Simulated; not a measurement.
Input and command of a plane-wave DFT calculation:

```yaml
crystal:
  lattice:
    - [-2.804041, 2.804041, 4.015351]
    - [2.804041, -2.804041, 4.015351]
    - [2.804041, 2.804041, -4.015351]
  atoms:
    - { symbol: Sr, position: [0.25, 0.75, 0.5] }
    - { symbol: Sr, position: [0.75, 0.25, 0.5] }
    - { symbol: Ni, position: [0.0, 0.0, 0.0], spin: 2.0 }
    - { symbol: Ir, position: [0.5, 0.5, 0.0], spin: -1.0 }
    - { symbol: O, position: [0.256466, 0.256466, 0.0] }
    - { symbol: O, position: [0.743534, 0.743534, 0.0] }
    - { symbol: O, position: [0.2227805, 0.2896115, 0.512392] }
    - { symbol: O, position: [0.7772195, 0.7103885, 0.487608] }
    - { symbol: O, position: [0.2896115, 0.7772195, 0.066831] }
    - { symbol: O, position: [0.7103885, 0.2227805, 0.933169] }
basis:
  ecutwfc: 420
kpoints:
  mp_grid: { grid: [10, 10, 10] }
hamiltonian:
  xc: pbe
scf:
  occupations: { method: gaussian, width: 0.1 }
  lower_state_search: "off"
output:
  forces: true
  stress: true
  eigenvalues: true
  populations: true
  write_density: true
  write_potential: true
  elf: true
  volumetric_format: npy
magnetization:
  spin_polarized: true
```

```bash
dft run input.yaml --threads 2 --pin off --max-ram 5120MiB --backend cpu --events-out ev --progress --plain --runs-dir out
```

Processor: Arm Neoverse V2, 2 threads, on a host shared with other jobs.

Task: Estimate time, memory and problem size.

Result: About 3.5 min on 2 threads of Arm Neoverse V2 (shared host), peak memory 1.4 GiB. It solves 57 bands at 144 k points (the mesh reduced by the symmetry that the task leaves, which can be less than the crystal's) with about 2461 plane waves, in 30 SCF iterations.
